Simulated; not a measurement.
A relaxation computed with an electronic-structure code, from input to last step.

```yaml
crystal:
  lattice:
    - [2.4431453124, 1.4105506038, 4.3240290862]
    - [-2.4431453124, 1.4105506038, 4.3240290862]
    - [0.0, -2.8211012076, 4.3240290862]
  atoms:
    - { symbol: Li, position: [0.5, 0.5, 0.5] }
    - { symbol: As, position: [0.0, 0.0, 0.0] }
    - { symbol: F, position: [0.88810436, 0.64998616, 0.22922947] }
    - { symbol: F, position: [0.22922947, 0.88810436, 0.64998616] }
    - { symbol: F, position: [0.64998616, 0.22922947, 0.88810436] }
    - { symbol: F, position: [0.77077053, 0.11189564, 0.35001384] }
    - { symbol: F, position: [0.35001384, 0.77077053, 0.11189564] }
    - { symbol: F, position: [0.11189564, 0.35001384, 0.77077053] }
basis:
  ecutwfc: 420
kpoints:
  mp_grid: { grid: [6, 6, 6] }
hamiltonian:
  xc: pbe
scf:
  occupations: { method: gaussian, width: 0.1 }
  lower_state_search: "off"
output:
  forces: true
  stress: true
  eigenvalues: true
relax:
  adjacent_minimum: "off"
  f_tol: 0.04
  max_steps: 70
  cell: { stress_tol: 0.4 }
```

```bash
dft run input.yaml --threads 1 --pin off --max-ram 2560MiB --backend cpu --events-out ev --progress --plain --runs-dir out
```

These are results of DFT PBE, scalar-relativistic, plane waves, PAW, not measurements.

Of 7 frames 7 are shown, positions in Å and forces in eV/Å; the SCF threshold varies from step to step. Steps run on the plane waves of an earlier cell, with a Pulay correction in the pressure. The basis is chosen afresh for the last frame, the zero of the energies, and at times for earlier ones too; energy and pressure can step there, also at an unchanged geometry. Here that happened at steps 4 (-8 meV/atom, 1.3 GPa), 7 (-4 meV/atom, 0.2 GPa); frames between the last choice of the basis and such a step carry an error that grows, as the cell changes, to that size.

```xyz
8
Lattice="2.4431 1.4106 4.3240 -2.4431 1.4106 4.3240 0.0000 -2.8211 4.3240" Properties=species:S:1:pos:R:3:forces:R:3 pbc="T T T" step=1 free_energy_over_end_meV_per_atom=20.77 pressure_GPa=6.63
Li    0.0000    0.0000    6.4860    0.0000    0.0000    0.0000
As    0.0000    0.0000    0.0000    0.0000    0.0000    0.0000
F     0.5818    1.5229    7.6419    0.1893   -0.3023   -0.2436
F    -1.6097   -0.2576    7.6419    0.1672    0.3151   -0.2436
F     1.0280   -1.2653    7.6419   -0.3565   -0.0128   -0.2436
F     1.6097    0.2576    5.3301   -0.1672   -0.3151    0.2436
F    -1.0280    1.2653    5.3301    0.3565    0.0128    0.2436
F    -0.5818   -1.5229    5.3301   -0.1893    0.3023    0.2436
8
Lattice="2.4929 1.4393 4.3814 -2.4929 1.4393 4.3814 0.0000 -2.8785 4.3814" Properties=species:S:1:pos:R:3:forces:R:3 pbc="T T T" step=2 free_energy_over_end_meV_per_atom=11.87 pressure_GPa=2.58
Li    0.0000    0.0000    6.5722    0.0000    0.0000    0.0000
As    0.0000    0.0000    0.0000    0.0000    0.0000    0.0000
F     0.5487    1.5561    7.7495    0.0849   -0.1156   -0.0941
F    -1.6220   -0.3029    7.7495    0.0576    0.1313   -0.0941
F     1.0733   -1.2533    7.7495   -0.1425   -0.0157   -0.0941
F     1.6220    0.3029    5.3948   -0.0576   -0.1313    0.0941
F    -1.0733    1.2533    5.3948    0.1425    0.0157    0.0941
F    -0.5487   -1.5561    5.3948   -0.0849    0.1156    0.0941
8
Lattice="2.5234 1.4569 4.4140 -2.5234 1.4569 4.4140 0.0000 -2.9138 4.4140" Properties=species:S:1:pos:R:3:forces:R:3 pbc="T T T" step=3 free_energy_over_end_meV_per_atom=11.47 pressure_GPa=0.13
Li    0.0000    0.0000    6.6210    0.0000    0.0000    0.0000
As    0.0000    0.0000    0.0000    0.0000    0.0000    0.0000
F     0.5353    1.5790    7.8102    0.0172    0.0033    0.0002
F    -1.6351   -0.3260    7.8102   -0.0114    0.0132    0.0002
F     1.0999   -1.2531    7.8102   -0.0058   -0.0165    0.0002
F     1.6351    0.3260    5.4318    0.0114   -0.0132   -0.0002
F    -1.0999    1.2531    5.4318    0.0058    0.0165   -0.0002
F    -0.5353   -1.5790    5.4318   -0.0172   -0.0033   -0.0002
8
Lattice="2.5234 1.4569 4.4140 -2.5234 1.4569 4.4140 0.0000 -2.9138 4.4140" Properties=species:S:1:pos:R:3:forces:R:3 pbc="T T T" step=4 free_energy_over_end_meV_per_atom=3.03 pressure_GPa=1.44
Li    0.0000    0.0000    6.6210    0.0000    0.0000    0.0000
As    0.0000    0.0000    0.0000    0.0000    0.0000    0.0000
F     0.5353    1.5790    7.8102    0.0179   -0.0003   -0.0026
F    -1.6351   -0.3260    7.8102   -0.0087    0.0157   -0.0026
F     1.0999   -1.2531    7.8102   -0.0092   -0.0154   -0.0026
F     1.6351    0.3260    5.4318    0.0087   -0.0157    0.0026
F    -1.0999    1.2531    5.4318    0.0092    0.0154    0.0026
F    -0.5353   -1.5790    5.4318   -0.0179    0.0003    0.0026
8
Lattice="2.5524 1.4736 4.4367 -2.5524 1.4736 4.4367 0.0000 -2.9472 4.4367" Properties=species:S:1:pos:R:3:forces:R:3 pbc="T T T" step=5 free_energy_over_end_meV_per_atom=2.81 pressure_GPa=0.44
Li    0.0000    0.0000    6.6550    0.0000    0.0000    0.0000
As    0.0000    0.0000    0.0000    0.0000    0.0000    0.0000
F     0.5191    1.6034    7.8542   -0.0066    0.0179    0.0129
F    -1.6482   -0.3522    7.8542   -0.0122   -0.0147    0.0129
F     1.1291   -1.2513    7.8542    0.0188   -0.0032    0.0129
F     1.6482    0.3522    5.4557    0.0122    0.0147   -0.0129
F    -1.1291    1.2513    5.4557   -0.0188    0.0032   -0.0129
F    -0.5191   -1.6034    5.4557    0.0066   -0.0179   -0.0129
8
Lattice="2.5774 1.4881 4.4527 -2.5774 1.4881 4.4527 0.0000 -2.9762 4.4527" Properties=species:S:1:pos:R:3:forces:R:3 pbc="T T T" step=6 free_energy_over_end_meV_per_atom=4.15 pressure_GPa=-0.08
Li    0.0000    0.0000    6.6791    0.0000    0.0000    0.0000
As    0.0000    0.0000    0.0000    0.0000    0.0000    0.0000
F     0.4972    1.6234    7.8863   -0.0104    0.0072    0.0042
F    -1.6545   -0.3811    7.8863   -0.0010   -0.0126    0.0042
F     1.1573   -1.2422    7.8863    0.0114    0.0054    0.0042
F     1.6545    0.3811    5.4718    0.0010    0.0126   -0.0042
F    -1.1573    1.2422    5.4718   -0.0114   -0.0054   -0.0042
F    -0.4972   -1.6234    5.4718    0.0104   -0.0072   -0.0042
8
Lattice="2.5774 1.4881 4.4527 -2.5774 1.4881 4.4527 0.0000 -2.9762 4.4527" Properties=species:S:1:pos:R:3:forces:R:3 pbc="T T T" step=7 free_energy_over_end_meV_per_atom=0.00 pressure_GPa=0.12
Li    0.0000    0.0000    6.6791    0.0000    0.0000    0.0000
As    0.0000    0.0000    0.0000    0.0000    0.0000    0.0000
F     0.4972    1.6234    7.8863   -0.0099    0.0060    0.0030
F    -1.6545   -0.3811    7.8863   -0.0003   -0.0116    0.0030
F     1.1573   -1.2422    7.8863    0.0102    0.0056    0.0030
F     1.6545    0.3811    5.4718    0.0003    0.0116   -0.0030
F    -1.1573    1.2422    5.4718   -0.0102   -0.0056   -0.0030
F    -0.4972   -1.6234    5.4718    0.0099   -0.0060   -0.0030
```

It took 71 s on 1 thread of Arm Neoverse V1 (shared host), peak memory 0.39 GiB.

The k mesh is coarse.